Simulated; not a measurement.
How much do the gradients of WO3 depend on the method?

Cell: a Materials Project structure (computed, not necessarily an observed phase), atoms as given.

```
W O
1.0
     5.23658    0.00000    0.00000
     0.00000    5.23658    0.00000
     0.00000    0.00000    7.89916
W O
4 12
Direct
  0.00000 0.50000 0.21666
  0.00000 0.50000 0.71666
  0.50000 0.00000 0.28334
  0.50000 0.00000 0.78334
  0.29705 0.29705 0.75000
  0.79705 0.79705 0.25000
  0.29705 0.70295 0.25000
  0.20295 0.20295 0.25000
  0.79705 0.20295 0.75000
  0.70295 0.70295 0.75000
  0.20295 0.79705 0.75000
  0.70295 0.29705 0.25000
  0.00000 0.50000 0.99419
  0.50000 0.00000 0.50581
  0.00000 0.50000 0.49419
  0.50000 0.00000 0.00581
```

Sites (sets of like atoms) are named by element and the number of their first atom in this list.

First run. Level of theory: DFT, PBE, plane waves and PAW, scalar-relativistic, 420 eV cutoff, Γ-centred 4×4×3 k-points, Fermi–Dirac smearing 0.02 eV.

| site | atom | V_zz (10²¹ V/m²) | η |
| --- | --- | --- | --- |
| W | 1 | 18.31 | 0.00 |
| O5 | 5 | 4.51 | 0.46 |
| O13 | 13 | 1.76 | 0.00 |

Second run. The same atoms and settings, except that spin–orbit coupling is included (fully relativistic PAW files).

**Question.** What does the second run give?

**Answer.** 

```json
{"site": "W", "atom": "1", "V_zz": "17.94", "η": "0.00", "change of V_zz": "-0.37"}
{"site": "O5", "atom": "5", "V_zz": "4.59", "η": "0.45", "change of V_zz": "+0.08"}
{"site": "O13", "atom": "13", "V_zz": "1.83", "η": "0.00", "change of V_zz": "+0.07"}
```

The largest change of V_zz is on W, from 18.31 to 17.94. In per cent, |V_zz| changes by -2 on W, +2 to +4 on O (all sites that start above 0.5).

Cost: of two timed runs behind this (inputs of 16 atoms), the shorter needed 19 s of wall time and the longer 2.8 min, on one thread of Arm Neoverse V1. Launch command: `dft run input.yaml --threads 1 --pin off --max-ram 2560MiB --backend cpu --events-out ev --progress --plain --runs-dir out`. The hosts were shared, and the program was a development build.
